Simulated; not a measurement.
# NiO$_{2}$: how the plane-wave cutoff moves the results

The calculation used an electronic-structure code, DFT r2SCAN, scalar-relativistic, plane waves, PAW.

```cif
data_structure
_symmetry_space_group_name_H-M 'P 1'
_symmetry_Int_Tables_number 1
_cell_length_a 2.8315
_cell_length_b 2.7938
_cell_length_c 4.8498
_cell_angle_alpha 106.721
_cell_angle_beta 107.714
_cell_angle_gamma 59.859
_cell_volume 31.18
loop_
_atom_site_label
_atom_site_type_symbol
_atom_site_fract_x
_atom_site_fract_y
_atom_site_fract_z
_atom_site_occupancy
Ni1 Ni 0.98959 0.99792 0.00493 1
O1 O 0.75037 0.72517 0.23532 1
O2 O 0.26157 0.26009 0.78271 1
```

```
Γ-centred k-mesh               : 10×10×6
occupation rule                : Gaussian smearing, 0.02 eV
spin treatment                 : unpolarised
valence charge of the PAW sets : Ni 18, O 6
```

The atoms stay fixed while the plane-wave cutoff is varied. ΔE is the energy extrapolated to zero smearing, less that of the reference run (600 eV). The cell was strained and its atoms displaced at random, so that forces don't vanish. Pressure is positive in compression and holds a correction for the finite cutoff (Pulay stress).

Times are rough; the reference took 23 s on 1 thread of Intel(R) Xeon(R) 6975P-C (Granite Rapids), with other jobs on the host, peak memory 0.73 GiB.

**Question.** Tried: 200, 250, 300, 350, 500, 600 eV. From which plane-wave cutoff on does the energy per atom stay within 100, 10 and 1 meV of the reference?

**Answer.** 350 for 100 meV, 500 for 10 meV, none but the reference for 1 meV. The reference itself isn't shown to be converged. At 500 eV, where the energy is within 10 meV, force components already agree to within 0.001 eV/Å, where the largest force is 2.230 eV/Å.

| cutoff (eV) | ΔE (meV/atom) | P (GPa) | largest change of a force component (eV/Å) | gap on mesh (eV) | plane waves at Γ | wall time (s) |
| --- | --- | --- | --- | --- | --- | --- |
| 200 | 8770 | 19.04 | 3.736 | 1.071 | 215 | 6.9 |
| 250 | 1895 | -24.14 | 0.637 | 1.097 | 275 | 7.7 |
| 300 | 386 | -18.01 | 0.127 | 1.166 | 349 | 9.5 |
| 350 | 68.3 | -16.41 | 0.019 | 1.208 | 489 | 12 |
| 500 | 2.87 | -16.23 | 0.001 | 1.209 | 801 | 20 |
| 600 | 0.00 | -16.26 | 0.000 | 1.209 | 1053 | 23 |

8 further runs of this set didn't finish or converge.